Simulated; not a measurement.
**Energy landscape near a SrGaSnH structure**

All numbers below come from DFT PBEsol, scalar-relativistic, plane waves, PAW.

Plane waves to 420 eV, a k mesh through Γ of 9×9×8 on the computed 4-atom cell and Gaussian smearing (0.05 eV); no spin polarisation.

Reference cell:

```
Sr Ga Sn H
1.0
     4.48290    0.00000    0.00000
    -2.24145    3.88231    0.00000
     0.00000    0.00000    5.19120
Sr Ga Sn H
1 1 1 1
Direct
  0.00000 0.00000 0.00000
  0.66667 0.33333 0.60060
  0.33333 0.66667 0.45210
  0.66667 0.33333 0.93660
```

Each variant moves atoms of this cell by the vectors given, if any (Å), and then applies a symmetric strain (tensor components, Cartesian axes). The reference cell isn't relaxed at this level. Energies are per atom at zero smearing, counted from the lowest variant. Pressure is positive in compression.

1. no strain; moves: Sn3 (-0.065, 0.060, 0.019)
2. strain (xx yy zz yz xz xy, %) -5.30 -5.30 0.70 0.00 0.00 0.00; moves: Sr1 (0.000, 0.000, -0.077); Ga2 (0.000, 0.000, 0.043); Sn3 (0.000, 0.000, 0.072); H4 (0.000, 0.000, -0.038)
3. strain (xx yy zz yz xz xy, %) -1.46 -1.46 -4.46 0.00 0.00 0.00; moves: Sr1 (0.000, 0.000, -0.010); Ga2 (0.000, 0.000, 0.005); Sn3 (0.000, 0.000, -0.039); H4 (0.000, 0.000, 0.044)
4. strain (xx yy zz yz xz xy, %) -1.22 -1.22 4.78 0.00 0.00 0.00; moves: Sr1 (0.000, 0.000, -0.058); Ga2 (0.000, 0.000, -0.044); Sn3 (0.000, 0.000, 0.008); H4 (0.000, 0.000, 0.095)
5. strain (xx yy zz yz xz xy, %) 8.36 5.75 -1.95 2.75 0.00 0.00; moves: Sr1 (0.000, 0.298, -0.015); Ga2 (0.000, -0.056, -0.122); Sn3 (0.000, -0.313, -0.055); H4 (0.000, 0.071, 0.192)

| result | ΔE (meV/atom) | P (GPa) | largest force (eV/Å) | gap on mesh (eV) |
| --- | --- | --- | --- | --- |
| A | 236.4 | -4.63 | 1.45 | 0 |
| B | 0.0 | 0.57 | 0.23 | 0.45 |
| C | 37.6 | -2.54 | 0.54 | 0 |
| D | 14.5 | -2.11 | 0.60 | 0.16 |
| E | 41.5 | 4.67 | 0.54 | 0.23 |

Q: Which variant gave which result?

A: A is 5, B is 3, C is 4, D is 1, E is 2. The pressure falls as the cell grows: from the smallest volume to the largest the variants are 2, 3, 1, 4, 5.

An odd mesh misses points on the zone edge, so a gap read on it can be too wide.

Time and hardware: 5 timed runs behind this (PBEsol single point; inputs of 4 atoms) took 8 to 37 s of wall time each (median 13 s), on one thread (processor not recorded). Launch command: `dft run input.yaml --threads 1 --pin off --max-ram 1331MiB --backend cpu --events-out ev --progress --plain --runs-dir out`. The program was a development build.
